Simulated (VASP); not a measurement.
The system is ZnPt.

```
Pt Zn
1.0
     2.86400    0.00000    0.00000
     0.00000    2.86400    0.00000
     0.00000    0.00000    3.51000
Pt Zn
1 1
Direct
  0.00000 0.00000 0.00000
  0.50000 0.50000 0.50000
```

- Program: VASP 6.6.1
- Task: single point
- Functional: PBE
- Potentials or basis: VASP PAW PBE potentials, release 64 (Pt, Zn)
- Cutoff: 520 eV
- k mesh: 9 × 9 × 8
- Occupations: fermi-dirac, width 0.05 eV
- Spin: no spin polarisation

On this cell: pressure 2.9 GPa; largest force under 0.003 eV/Å; band gap on the k mesh none (metal or under the smearing width).

The same run follows on a disturbed copy (atoms moved at random, drawn with an rms of 0.05 Å):

```
CELL_PARAMETERS angstrom
2.86400 0.00000 0.00000
0.00000 2.86400 0.00000
0.00000 0.00000 3.51000
ATOMIC_POSITIONS crystal
Pt 0.98336 0.00750 0.99367
Zn 0.48172 0.48618 0.49809
```

Task: What changes?

Result: The energy (extrapolated to zero smearing) moves by +4.5 meV/atom; pressure 3.1 GPa; largest force 0.287 eV/Å; band gap on the k mesh none (metal or under the smearing width).

Forces in eV/Å, atoms in the order of the input:
```
Pt  -0.021 -0.263  0.112
Zn   0.021  0.263 -0.112
```

Stress tensor (GPa, compression positive):
```
 3.44  0.02 -0.01
 0.02  3.29 -0.15
-0.01 -0.15  2.72
```

Time and hardware: of two timed runs behind this (PBE single point; inputs of 2 atoms), the shorter needed 15 s of wall time and the longer 53 s, on one MPI rank of Intel Xeon Platinum 8559C (Emerald Rapids). Launch command: `mpirun -np 1 vasp_std > vasp.out`. The hosts were shared, so the times are rough.
